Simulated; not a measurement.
Calculated ¹¹⁹Sn Mössbauer parameters for SnO₂

Cell: a Materials Project structure (computed, not necessarily an observed phase), atoms as given.

Space group Pbcn (No. 60); a = 4.7351, b = 5.7509, c = 5.2471 Å.

```csv
site,Wyckoff,site symmetry,x,y,z
Sn,4c,.2.,0.5000,0.6654,0.7500
O,8d,1,0.7303,0.6071,0.0786
```

One atom of each set is listed.

The numbers come from a DFT calculation (r2SCAN, plane waves and PAW, scalar-relativistic, 500 eV cutoff, Γ-centred 5×4×5 k-points, Fermi–Dirac smearing 0.02 eV).

Isomer shifts (against SnO₂) follow from the electron density at the nucleus, δ = α(ρ − ρ₀), with α = 0.093 mm s⁻¹ a₀³ and ρ₀ = 183072.84 a₀⁻³ from a line fitted to 8 measured compounds at this level of theory (rms miss 0.14 mm/s). ΔE_Q = ½eQV_zz(1 + η²/3)^½ with Q = -0.132 b for the 23.9 keV state.

(1) What would the ¹¹⁹Sn spectrum's parameters be?

Answers

(1) 

| site | atoms | first shell | ρ − ρ₀ (a₀⁻³) | δ (mm/s) | ΔE_Q (mm/s) | η |
| --- | --- | --- | --- | --- | --- | --- |
| Sn | 4 | 6 O at 2.04–2.11 Å | 0.1 | 0.01 | 0.24 | 0.61 |

The shift of Sn is typical of Sn(IV) in an ionic setting.

Without spin–orbit coupling (the program notes it for Sn) the gradients can shift by some per cent, and by up to a factor of two, as the program warns. With these PAW files V_zz is typically within 2 to 3 % of all-electron values, but misses above 10 % occur on Sn.

Hardware: 1 thread of AMD EPYC 9R14 (Zen 4) (x86_64; 16 cores open to the job, memory cap 2.5 GiB, no GPU), a shared host with a load of 0.1 a core. Wall time 20 s, CPU time 20 s, peak memory 0.82 GiB.
